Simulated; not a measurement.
# Is this structure of NbN stable?

Atoms and cell were relaxed at zero pressure (1.4 % in volume from the start). The relaxed cell:

```yaml
crystal:
  lattice:
    - [0.00000, 2.21081, 2.21081]
    - [2.21081, 0.00000, 2.21081]
    - [2.21081, 2.21081, 0.00000]
  atoms:
    - { symbol: Nb, position: [0.50000, 0.50000, 0.50000] }
    - { symbol: N, position: [0.00000, 0.00000, 0.00000] }
```

Space group Fm-3m (No. 225); conventional cell a = 4.422 Å, b = 4.422 Å, c = 4.422 Å, α = 90.00°, β = 90.00°, γ = 90.00°.

Computed with plane-wave PAW DFT: PBE, 420 eV cutoff, 13×13×13 Γ-centred mesh, fermi-dirac occupations of width 0.100 eV. Spin: none; no U, no spin-orbit coupling.

**Question.** Where does it lie against the elements?

**Answer.** -0.958 eV an atom at 0 K against the elements' lowest computed crystals and the free molecules of gases, with no empirical correction.

**Question.** Is it stable against splitting into other phases?

**Answer.** Among the phases that we computed and relaxed alike, the lowest mixture with other formulas is 21 % Nb2N + 79 % Nb$_{5}$N$_{6}$ (shares of atoms). The cell lies 104 meV an atom above it, so it would gain by splitting into them. A better structure of the same formula lies lower still, 175 meV an atom under this cell.

The start was: a database entry at a slightly scaled volume.

Caveats: differences under 20 meV an atom lie within the error of meshes and cutoff; no moments were allowed, so a magnetic state may lie lower; the relaxation keeps the start's symmetry, so a distorted cell may lie lower; a metal without spin among anions, where moments or a distortion may lower the energy.

The run behind this (2 atoms in its input) needed 16 s of wall time on 2 threads (processor not recorded). The command was `dft run input.yaml --threads 2 --pin off --max-ram 2560MiB --backend cpu --events-out ev --progress --plain --runs-dir out`. The program was a development build.
